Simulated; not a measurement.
Crystal: Sn2Ir.

```xyz
3
Lattice="0.0000 3.1690 3.1690 3.1690 0.0000 3.1690 3.1690 3.1690 0.0000" Properties=species:S:1:pos:R:3 pbc="T T T"
Ir    0.0000    0.0000    0.0000
Sn    4.7535    4.7535    4.7535
Sn    1.5845    1.5845    1.5845
```

```yaml
Program: an electronic-structure code
Task: single point
Functional: PBE
Potentials_or_basis: all-electron LAPW, scalar-relativistic
Cutoff: 273 eV (chosen from the basis error)
Basis_error_allowed: 0.001 eV/atom
k_mesh: 7 × 7 × 7
Occupations: fermi-dirac, width 0.05 eV
Spin: no spin polarisation
```

On this cell: pressure 5.3 GPa; largest force zero by symmetry; band gap on the k mesh none (metal or under the smearing width).

The same run follows on a disturbed copy (atoms moved at random, drawn with an rms of 0.05 Å):

```
Ir Sn
1.0
     0.00000    3.16900    3.16900
     3.16900    0.00000    3.16900
     3.16900    3.16900    0.00000
Ir Sn
1 2
Direct
  0.98567 0.01274 0.99549
  0.75928 0.74769 0.73620
  0.24717 0.25754 0.24594
```

Question: What does the disturbed cell give?

Answer: The energy (extrapolated to zero smearing) moves by +10.4 meV/atom; pressure 5.6 GPa; largest force 0.588 eV/Å; band gap on the k mesh none (metal or under the smearing width).

Forces on the atoms (eV/Å):
```
Ir  -0.411  0.349  0.163
Sn   0.548 -0.196 -0.085
Sn  -0.137 -0.153 -0.078
```

Stress tensor (GPa, compression positive):
```
 5.67 -0.08  0.03
-0.08  5.48 -1.06
 0.03 -1.06  5.52
```

Cost: of two timed runs behind this (PBE single point; inputs of 3 atoms), the shorter took 9.2 s of wall time and the longer 2.3 min, on 2 threads of Arm Neoverse V2. Launch command: `dft run input.yaml --threads 2 --pin off --max-ram 6144MiB --backend cpu --events-out ev --progress --plain --runs-dir out`. The hosts were shared, and the program was a development build.
